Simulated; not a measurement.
# V3Pt: properties at the relaxed cell

One table from this session's results is given with a row withheld; the runs are named, their logs left out.

Program: an electronic-structure code. Level of theory: DFT PBEsol, scalar-relativistic, plane waves, PAW. These are calculated values, not measurements.

2 further runs of the same task are left out: 2 set aside as unsound or not needed.

### The system as given

Symmetry: Pm-3m, No. 221, cubic system. The conventional cell has a = 3.784 Å, b = 3.784 Å, c = 3.784 Å, α = 90.00°, β = 90.00°, γ = 90.00°. V (site symmetry 4/mmm) is surrounded by 8 V at 2.68 Å and 4 Pt at 2.68 Å. Pt (site symmetry m-3m) has 12 V at 2.68 Å in its first shell of neighbours.

As a file:

```cif
data_structure
_symmetry_space_group_name_H-M 'Pm-3m'
_symmetry_Int_Tables_number 221
_cell_length_a 3.7843
_cell_length_b 3.7843
_cell_length_c 3.7843
_cell_angle_alpha 90.000
_cell_angle_beta 90.000
_cell_angle_gamma 90.000
_cell_volume 54.19
loop_
_atom_site_label
_atom_site_type_symbol
_atom_site_symmetry_multiplicity
_atom_site_Wyckoff_symbol
_atom_site_fract_x
_atom_site_fract_y
_atom_site_fract_z
_atom_site_occupancy
V1 V 3 c 0.00000 0.50000 0.50000 1
Pt1 Pt 1 a 0.00000 0.00000 0.00000 1
```

It is the result of an earlier relaxation at this level (volume 13.55 Å³/atom; gap on the mesh: none (metal)).

The first run:

input.yaml reads:

```yaml
crystal:
  lattice:
    - [3.7842773265, 0.0, 0.0]
    - [0.0, 3.7842773265, 0.0]
    - [0.0, 0.0, 3.7842773265]
  atoms:
    - { symbol: V, position: [0.0, 0.5, 0.5] }
    - { symbol: V, position: [0.5, 0.0, 0.5] }
    - { symbol: V, position: [0.5, 0.5, 0.0] }
    - { symbol: Pt, position: [0.0, 0.0, 0.0] }
basis:
  ecutwfc: 420
kpoints:
  mp_grid: { grid: [12, 12, 12] }
  band_path:
    path:
      - [[0.0, 0.0, 0.0], [0.0, 0.5, 0.0], [0.5, 0.5, 0.0], [0.0, 0.0, 0.0], [0.5, 0.5, 0.5], [0.0, 0.5, 0.0]]
      - [[0.5, 0.5, 0.5], [0.5, 0.5, 0.0]]
    npoints: 14
hamiltonian:
  xc: pbesol
scf:
  occupations: { method: gaussian, width: 0.1 }
  n_extra_bands: 10
output:
  forces: true
  stress: true
  eigenvalues: true
  populations: true
  dos: { projected: true, de: 0.02, nscf_kmesh: { grid: [18, 18, 18] } }
  bader: true
  write_density: true
  write_potential: true
  elf: true
  volumetric_format: npy
```

Command:

```bash
dft run input.yaml --threads 1 --pin off --max-ram 2560MiB --backend cpu --events-out ev --progress --plain --runs-dir out
```

Among the steps run: Electronic structure at the relaxed geometry; Point at V/V0 = 0.97; The cell scaled to 1.03 of its volume; Point at V/V0 = 0.94; Volume × 1.06.

One table of the session follows, with a row left open; its other results are not shown here.

It belongs to the step «Equation of state». 

| volume (Å³/atom) | energy above the lowest point (meV/atom) | pressure (GPa) |
| --- | --- | --- |
| 12.736 | 39.0 | 16.33 |
| 13.142 | 9.1 | 7.52 |
| 13.548 | 0.0 | 0.00 |
| 13.955 | ? | ? |
| 14.361 | 32.0 | -11.88 |

Q: Estimate the row for volume (Å³/atom) = 13.955 from the others.

Worked estimate for «energy above the lowest point (meV/atom)». A straight line through the neighbours (13.548, 0.0) and (14.361, 32.0) gives 0.0 + (32.0 − 0.0) × (13.955 − 13.548) / (14.361 − 13.548) = 16.0; a parabola fitted to 3 rows on both sides gives 7.6.

As computed: energy above the lowest point (meV/atom): 8.5; pressure (GPa): -6.41. In «energy above the lowest point (meV/atom)» the line misses by +7.5 and the parabola by -0.9.

Wall times with 4 atoms in the input, where recorded: PBEsol single point (5 runs), 7.6 to 53 s each; PBEsol cell relaxation, 36 s. They ran on one thread of Arm Neoverse V1. Each time covers all that its run computed. The hosts were shared, so the times are rough. The program was a development build.
